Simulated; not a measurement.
The system is SbAs.

```
Sb As
1.0
     2.03271    1.17359    3.71659
    -2.03271    1.17359    3.71659
     0.00000   -2.34718    3.71659
Sb As
1 1
Direct
  0.77090 0.77090 0.77090
  0.22910 0.22910 0.22910
```

The cell is a database's computed one.

* Program: an electronic-structure code
* Task: relaxation of cell and atoms
* Functional: BLYP
* Dispersion: D4
* Potentials or basis: all-electron LAPW, scalar-relativistic
* Basis error allowed: 0.001 eV/atom
* k mesh: 8 × 8 × 8
* Occupations: fermi-dirac, width 0.05 eV
* Spin: no spin polarisation

At the start: volume 26.60 Å³/atom.

Question: Where does the relaxation end?

Answer: Over 5 steps the energy falls by 3.4 meV/atom and the volume is 26.16 Å³/atom (-1.7 %); space group R3m (No. 160, to 0.05 Å).

Step by step:
```
step  energy change (eV)  largest force (eV/Å)  volume (Å³)
   1              0.0000                0.1689        53.20
   2             -0.0010                0.2171        52.15
   3             -0.0065                0.0378        52.47
   4             -0.0068                0.0034        52.32
   5             -0.0068                0.0034        52.32
```

Final structure:
```cif
data_structure
_symmetry_space_group_name_H-M 'P 1'
_symmetry_Int_Tables_number 1
_cell_length_a 4.3198
_cell_length_b 4.3198
_cell_length_c 4.3198
_cell_angle_alpha 56.446
_cell_angle_beta 56.446
_cell_angle_gamma 56.446
_cell_volume 52.32
loop_
_atom_site_label
_atom_site_type_symbol
_atom_site_fract_x
_atom_site_fract_y
_atom_site_fract_z
_atom_site_occupancy
Sb1 Sb 0.76866 0.76866 0.76866 1
As1 As 0.23134 0.23134 0.23134 1
```

The BLYP+D4 cell relaxation behind this (2 atoms in its input) took 81 s on one thread of Arm Neoverse V2, with a peak memory of 0.4 GiB. The command was `dft run input.yaml --threads 1 --pin off --max-ram 3072MiB --backend cpu --events-out ev --progress --plain --runs-dir out`. The host was shared, and the program was a development build.
